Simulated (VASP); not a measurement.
Here is a VASP 6.6.1 calculation.

Contents of INCAR:

```
PREC     = Accurate       # precision mode
ENCUT    = 600            # plane-wave cutoff, eV
EDIFF    = 1E-7           # SCF threshold, eV
ISMEAR   = -1             # smearing method
SIGMA    = 0.05           # smearing width, eV
LREAL    = F              # projectors in reciprocal space
LASPH    = T              # aspherical terms in the spheres
NELM     = 100            # most SCF steps
ALGO     = Normal         # electronic algorithm
ISIF     = 3              # what is computed and relaxed
LWAVE    = F              # write WAVECAR
LCHARG   = F              # write CHGCAR
GGA      = CA             # functional
IBRION   = 2              # ionic algorithm
NSW      = 60             # ionic steps
EDIFFG   = -0.01          # ionic threshold
```

The input KPOINTS:

```
Automatic mesh
0
Gamma
  7 7 4
```

The input POSCAR:

```
InAs
1.0
    4.3113997005      0.0000000000      0.0000000000
   -2.1556998503      3.7337816665      0.0000000000
    0.0000000000      0.0000000000      7.0887855800
In As
2 2
Direct
    0.3333333333      0.6666666667      0.0005881400
    0.6666666667      0.3333333333      0.5005881400
    0.3333333333      0.6666666667      0.3749118600
    0.6666666667      0.3333333333      0.8749118600
```

Potentials or basis: VASP PAW LDA potentials, release 64 (In_d, As).

Run with:

```sh
$ cat potpaw_LDA.64/In_d/POTCAR potpaw_LDA.64/As/POTCAR > POTCAR
$ mpirun -np 1 vasp_std > vasp.out
```

Problem. Estimate the relaxed volume.

Solution. 27.43 Å³/atom.

Problem. What does it give for the band gap on the k mesh?

Solution. None (metal or under the smearing width).

Problem. Predict the relaxed cell.

Solution. a = 4.256 Å, b = 4.256 Å, c = 6.995 Å, α = 90.00°, β = 90.00°, γ = 120.00°.

Problem. What does it give for the space group after relaxing (to 0.05 Å)?

Solution. P6_3mc (No. 186).

Forces in eV/Å, atoms in the order of the input:
```
In   0.000  0.000  0.006
In   0.000  0.000  0.006
As   0.000  0.000 -0.006
As   0.000  0.000 -0.006
```

Caveat: this crystal is a semiconductor, whose small gap the functional closes, so the metal is an error of the method.

Timing: the LDA cell relaxation behind this (4 atoms in its input) needed 3.2 min (wall time) on one MPI rank of Intel Xeon Platinum 8488C (Sapphire Rapids). The host was shared, so the time is rough.
